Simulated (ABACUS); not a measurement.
# YTe under changes of volume

One of the cells (28.094 Å³/atom); the others are scaled copies at fixed shape and fractional positions:

```
Te Y
1.0
     0.00000    3.04000    3.04000
     3.04000    0.00000    3.04000
     3.04000    3.04000    0.00000
Te Y
1 1
Cartesian
  0.0000 0.0000 0.0000
  3.0400 3.0400 3.0400
```

```yaml
Program: ABACUS 3.10.1
Functional: PBE
Potentials_or_basis: PseudoDojo NC SR 0.4.1 PBE standard
Cutoff: 1129 eV
Density_cutoff: 4517 eV
Basis: plane waves
k_mesh: 8 × 8 × 8
Occupations: fermi-dirac, width 0.05 eV
Spin: no spin polarisation
```

| volume (Å³/atom) | energy over the lowest point (meV/atom) | pressure (GPa) |
| --- | --- | --- |
| 26.409 | 70.16 | 8.3 |
| 26.971 | 44.42 | 6.4 |
| 27.533 | 25.14 | 4.6 |
| 28.094 | 11.67 | 3.0 |
| 28.656 | 3.47 | 1.6 |
| 29.218 | 0.00 | 0.3 |
| 29.780 | ? | ? |

Problem. What does the run at 29.780 Å³/atom give?

Solution. Energy over the lowest point 0.82 meV/atom; pressure -0.8 GPa.

Worked out: A Birch-Murnaghan fit of order 3 (a polynomial in V^(-2/3)) to the other rows has its minimum at 29.38 Å³/atom, just outside them, with B0 = V·E''(V) = 62 GPa and B' = 4.2. It gives 0.85 meV/atom at 29.780 Å³/atom, against the run's 0.82, and -dE/dV = -0.8 GPa, against -0.8.

Energies are extrapolated to zero smearing.

Timing: 7 timed runs behind this (PBE equation of state; inputs of 2 atoms) took 9.9 to 17 s of wall time each (median 11 s), on 4 MPI ranks of Intel Xeon Platinum 8488C (Sapphire Rapids). Launch command: `OMP_NUM_THREADS=1 mpirun -np 4 abacus > log`. The hosts were shared, so the times are rough.
